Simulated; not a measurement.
Computed with DFT PBE, scalar-relativistic, plane waves, PAW. All cells share a 420 eV cutoff and Γ-centred k meshes spaced at most about 0.3 Å⁻¹ (about 0.25 or finer for metals, 2π included). No spin polarisation.

Each guess is relaxed in cell and atoms at zero pressure, on a coarse mesh first where it starts far from rest and then on a converged one. The steps can't lower the symmetry of the start, but it can rise. Energies are static (0 K, no zero-point motion).

Two unrelaxed guesses for SiTe₂:

A.

```cif
data_structure
_symmetry_space_group_name_H-M 'F-43m'
_symmetry_Int_Tables_number 216
_cell_length_a 7.0306
_cell_length_b 7.0306
_cell_length_c 7.0306
_cell_angle_alpha 90.000
_cell_angle_beta 90.000
_cell_angle_gamma 90.000
_cell_volume 347.52
loop_
_atom_site_label
_atom_site_type_symbol
_atom_site_symmetry_multiplicity
_atom_site_Wyckoff_symbol
_atom_site_fract_x
_atom_site_fract_y
_atom_site_fract_z
_atom_site_occupancy
Si1 Si 4 c 0.25000 0.25000 0.25000 1
Te1 Te 4 d 0.25000 0.25000 0.75000 1
Te2 Te 4 b 0.50000 0.00000 0.00000 1
```

B.

```cif
data_structure
_symmetry_space_group_name_H-M 'I4/mmm'
_symmetry_Int_Tables_number 139
_cell_length_a 4.0394
_cell_length_b 4.0394
_cell_length_c 9.7841
_cell_angle_alpha 90.000
_cell_angle_beta 90.000
_cell_angle_gamma 90.000
_cell_volume 159.64
loop_
_atom_site_label
_atom_site_type_symbol
_atom_site_symmetry_multiplicity
_atom_site_Wyckoff_symbol
_atom_site_fract_x
_atom_site_fract_y
_atom_site_fract_z
_atom_site_occupancy
Si1 Si 2 a 0.00000 0.00000 0.00000 1
Te1 Te 4 e 0.50000 0.50000 0.16459 1
```

Question: Where do they end, and which end is lower?

Answer: B ends lower, by 287 meV/atom. A: F-43m at 29.0 Å³/atom → F-43m at 30.5 Å³/atom; B: I4/mmm at 26.6 Å³/atom → I4/mmm at 24.9 Å³/atom. Counting Te atoms around Si (those within 1.25 times the shortest such distance or 1.15 times the sum of covalent radii; a plus sign parts nearer from farther groups; the shortest distance is added where it is long for a bond), the end of A has Si 4+6 from 3.1 Å and the end of B has Si 8 from 3.0 Å. End of A. Conventional cell: a = 7.154 Å. Around Si lie 4 Te at 3.10 Å and 6 Te at 3.58 Å; Te on its first site is surrounded by 4 Te at 3.10 Å and 6 Si at 3.58 Å; Te on its second site is surrounded by 4 Si at 3.10 Å and 4 Te at 3.10 Å. End of B. Conventional cell: a = 3.640 Å, c = 11.258 Å. Si has 8 Te at 3.04 Å, 4 Si at 3.64 Å and 2 Te at 4.01 Å; around Te lie 4 Si at 3.04 Å, 1 Te at 3.25 Å, 8 Te at 3.51–3.64 Å and 1 Si at 4.01 Å.

Ends held by symmetry can be saddle points. Neither end is the lowest form computed: that has the cadmium iodide type, space group P-3m1 (No. 164), is reached from a Materials Project cell and lies 0.39 eV/atom below the better end. Even the lowest of the cells shown lies +0.43 eV/atom against the elements. Weakly bound directions are ill-defined at this level, which has no dispersion term (I4/mmm), and this can change margins and order among such cells. Spin–orbit coupling, which can matter for Te, is left out. Some structure types and database cells were kept out of the candidates from the start, so a known form may be missing.
